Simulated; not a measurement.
Space group P6_3/mmc (No. 194). a = 3.559 Å, b = 3.559 Å, c = 15.420 Å, α = 90.00°, β = 90.00°, γ = 120.00°
```csv
atom,site,symmetry,x,y,z
Te,4f,3m.,0.3333,0.6667,0.8676
W,2c,-6m2,0.3333,0.6667,0.2500
```

Equation of state of this Te₂W structure (not necessarily the ground state), with shape and atoms relaxed at each volume where symmetry leaves them free. Level of theory: DFT PBE, scalar-relativistic, plane waves, PAW.

Settings: cutoff 420 eV, Γ-centred mesh 12×12×2 on the computed 6-atom cell, Gaussian smearing of 0.02 eV; no spin polarisation.

```tsv
V (Å³/atom)	E − E(largest V) (meV/atom)	P (GPa)	gap on mesh (eV)
24.815	17.15	2.70	0.81
25.661	6.53	1.43	0.88
26.507	1.22	0.63	0.95
27.353	-0.90	0.19	1.00
28.199	-1.38	0.00	1.01
29.045	-1.13	-0.09	1.02
29.891	-0.66	-0.05	1.03
31.019	0.00	-0.09	1.04
```

**Question.** Fit a third-order Birch–Murnaghan equation, E = E0 + (9V0B0/16)·[(x − 1)³B0' + (x − 1)²(6 − 4x)] with x = (V0/V)^(2/3), to E(V).

**Answer.** V0 = 28.07 Å³/atom, B0 = 6 GPa, B0' = 26.7. B0' is unusual or poorly fixed by this range.

Spin-orbit coupling is left out, which matters for the bands of heavy elements. The cell holds layers, chains or molecules and no dispersion correction was added, so their binding is poorly described.

The slope of the tabulated pressures gives B = 4 GPa at V0, so the fit is only rough here.

It was relaxed from a Materials Project cell.

Time and hardware: one of the runs behind this, the PBE cell relaxation (6 atoms in its input), took 96 s of wall time on one thread of Intel Xeon 6975P-C (Granite Rapids), with a peak memory of 0.62 GiB. The command was `dft run input.yaml --threads 1 --pin off --max-ram 2560MiB --backend cpu --events-out ev --progress --plain --runs-dir out`. The host was shared with other jobs. The program was a development build.
